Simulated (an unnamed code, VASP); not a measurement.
# Ta: VASP and the unnamed code over several settings

```xyz
1
Lattice="-1.6513 1.6513 1.6513 1.6513 -1.6513 1.6513 1.6513 1.6513 -1.6513" Properties=species:S:1:pos:R:3 pbc="T T T"
Ta    0.0000    0.0000    0.0000
```

Single points on this cell with VASP 6.6.1 and the unnamed code. Each row is one pair of runs. Alike in all rows: spin: off; k mesh: 11 × 11 × 11.

| level | smearing | VASP's potentials, cutoff | unnamed code's potentials, cutoff | gap on the k mesh at the Fermi level (eV), VASP | gap on the k mesh at the Fermi level (eV), the unnamed code | pressure (GPa), VASP | pressure (GPa), the unnamed code |
| --- | --- | --- | --- | --- | --- | --- | --- |
| PBE | fermi-dirac, width 0.05 eV | VASP PAW PBE potentials, release 64 (Ta_pv), 520 eV | unnamed-code PAW, 420 eV | none | none | 2.7 | 2.6 |
| PBE | fermi-dirac, width 0.05 eV | VASP PAW PBE potentials, release 64 (Ta_pv), 520 eV | unnamed-code PAW earlier set, 640 eV | none | none | 2.7 | 2.6 |
| PBE | fermi-dirac, width 0.05 eV | VASP PAW PBE potentials, release 64 (Ta_pv), 520 eV | JTH PAW, 1290 eV | none | none | 2.7 | 2.6 |
| PBE | fermi-dirac, width 0.05 eV | VASP PAW PBE potentials, release 64 (Ta_pv), 520 eV | SPMS NC, 463 eV | none | none | 2.7 | 2.5 |
| PBE | fermi-dirac, width 0.05 eV | VASP PAW PBE potentials, release 64 (Ta_pv), 520 eV | PseudoDojo standard (PBE files), 789 eV | none | none | 2.7 | 2.5 |
| PBE | fermi-dirac, width 0.05 eV | VASP PAW PBE potentials, release 64 (Ta_pv), 520 eV | PseudoDojo stringent (PBE files), 1796 eV | none | none | 2.7 | 2.1 |
| PBE | fermi-dirac, width 0.05 eV | VASP PAW PBE potentials, release 64 (Ta_pv), 520 eV | unnamed-code NC, 1000 eV | none | none | 2.7 | 2.5 |
| LDA | gaussian, width 0.05 eV | VASP PAW LDA potentials, release 64 (Ta_sv_GW), 550 eV | unnamed-code PAW, 420 eV | none | none | -9.5 | -9.5 |

Pressure (GPa): the two programs differ by at most 0.62.

A gap of «none» marks a metal or a gap that the smearing closes.

Caveats: the PAW data sets come from PBE, with cores solved anew for the run's functional, which leaves a small shift of forces and pressure (unnamed code).

The runs don't all hold the same shells in valence.

Wall times: LDA single point in the unnamed code, 0.68 s on 2 threads; PBE single point in the unnamed code (7 runs), 0.56 to 2.7 s each on 1 to 2 threads. They ran on various AMD EPYC, Arm Neoverse and Intel Xeon processors. The hosts were shared, so the times are rough. The unnamed code was a development build.
